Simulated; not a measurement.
**BaO + PbO₂ → BaPbO₃**

All three solids are relaxed on PAW files, and every method takes those cells: BaPbO₃ in Pm-3m, a = 4.28 Å, b = 4.28 Å, c = 4.28 Å, α = 90.00°, β = 90.00°, γ = 90.00°, 8×8×8 k mesh, smearing 0.05 eV; BaO in Fm-3m, a = 5.49 Å, b = 5.49 Å, c = 5.49 Å, α = 90.00°, β = 90.00°, γ = 90.00°, 9×9×9 k mesh, smearing 0.02 eV; PbO₂ in Fm-3m, a = 5.33 Å, b = 5.33 Å, c = 5.33 Å, α = 90.00°, β = 90.00°, γ = 90.00°, 9×9×9 k mesh, smearing 0.02 eV.

The product's cell, then the reactants':

```xyz
5
Lattice="4.2826 0.0000 0.0000 0.0000 4.2826 0.0000 0.0000 0.0000 4.2826" Properties=species:S:1:pos:R:3 pbc="T T T"
Ba    2.1413    2.1413    2.1413
Pb    0.0000    0.0000    0.0000
O     0.0000    2.1413    0.0000
O     0.0000    0.0000    2.1413
O     2.1413    0.0000    0.0000
```

```xyz
2
Lattice="0.0000 2.7452 2.7452 2.7452 0.0000 2.7452 2.7452 2.7452 0.0000" Properties=species:S:1:pos:R:3 pbc="T T T"
Ba    0.0000    0.0000    0.0000
O     2.7452    2.7452    2.7452
```

```
Pb O
1.0
     0.00000    2.66547    2.66547
     2.66547    0.00000    2.66547
     2.66547    2.66547    0.00000
Pb O
1 2
Cartesian
  0.0000 0.0000 0.0000
  1.3327 1.3327 1.3327
  3.9982 3.9982 3.9982
```

All numbers are PBEsol results (scalar-relativistic) from the program, with no spin polarisation. Methods: LAPW: all electrons, basis error target 0.5 meV/atom; PAW: frozen-core files, cutoff 420 eV.

Energies are at zero smearing and zero temperature. The structures come from databases; a reactant may be hypothetical or may itself decompose, and needn't be the lowest polymorph.

Spin–orbit coupling is left out, which matters for the heavy atoms. The PAW files were made under PBE.

Task: What is the reaction energy per atom of the product, by each method?

Result: LAPW -230.5 meV/atom; PAW -230.4 meV/atom. The product is favoured against these reactants.

Task: How does the volume change, and what would pressure do?

Result: It changes by -0.9 %, so pressure favours the product.

Cost: 6 timed runs behind this (inputs of 2 to 5 atoms) needed 3.6 to 54 s of wall time each (median 8.5 s), on 2 threads of Arm Neoverse V1. Launch command: `dft run input.yaml --threads 2 --pin off --max-ram 5120MiB --backend cpu --events-out ev --progress --plain --runs-dir out`. The hosts were shared, and the program was a development build.
